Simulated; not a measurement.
**HgF under strain**

Method: DFT r2SCAN, scalar-relativistic, plane waves, PAW. Run with 500 eV cutoff, 8×8×4 k-mesh, Gaussian smearing of 0.02 eV, no spin polarisation.

Reference structure (relaxed):

```xyz
8
Lattice="3.6710 0.0000 0.0000 0.0000 3.6710 0.0000 0.0000 0.0000 10.9710" Properties=species:S:1:pos:R:3 pbc="T T T"
Hg    0.0000    0.0000    1.2674
Hg    1.8355    1.8355    4.2181
Hg    1.8355    1.8355    6.7529
Hg    0.0000    0.0000    9.7036
F     0.0000    0.0000    3.4119
F     1.8355    1.8355    2.0736
F     1.8355    1.8355    8.8974
F     0.0000    0.0000    7.5591
```

Deformation: uniaxial strain along c, with the lengths of a and b and the atoms relaxed and the angles held, all within the symmetry that the strain leaves. Energies are extrapolated to zero smearing. Gaps are generalised Kohn–Sham gaps over the whole zone.

Spin-orbit coupling is left out, which matters for the bands and energies of heavy elements.

```
strain (%)  ΔE (meV/atom) a (Å) b (Å) c (Å) gap (eV)
      -3.0            6.5  3.744  3.744  10.642      2.20
      -1.5            1.7  3.707  3.707  10.806      2.05
      +0.0            0.0  3.671  3.671  10.971      1.85
      +1.5            1.7  3.637  3.637  11.136      1.64
      +3.0            7.1  3.605  3.605  11.300      1.41
```

**Question.** What stiffness (1/V) d²E/dε² at zero strain does a cubic fit over all points give?

**Answer.** A cubic fit gives (1/V) d²E/dε² = 131 GPa at zero strain (Young's modulus along this axis, angles held).

**Question.** How does the free axis a answer a small strain?

**Answer.** Between the innermost points its strain is -0.63 times the applied one.

**Question.** How fast does the gap move with strain on either side?

**Answer.** -129 meV per percent on the compressed side and -142 meV per percent on the stretched side.

Cost: 5 runs of about 17 core-minutes in all, on AMD EPYC 7R32 (Zen 2) (shared hosts).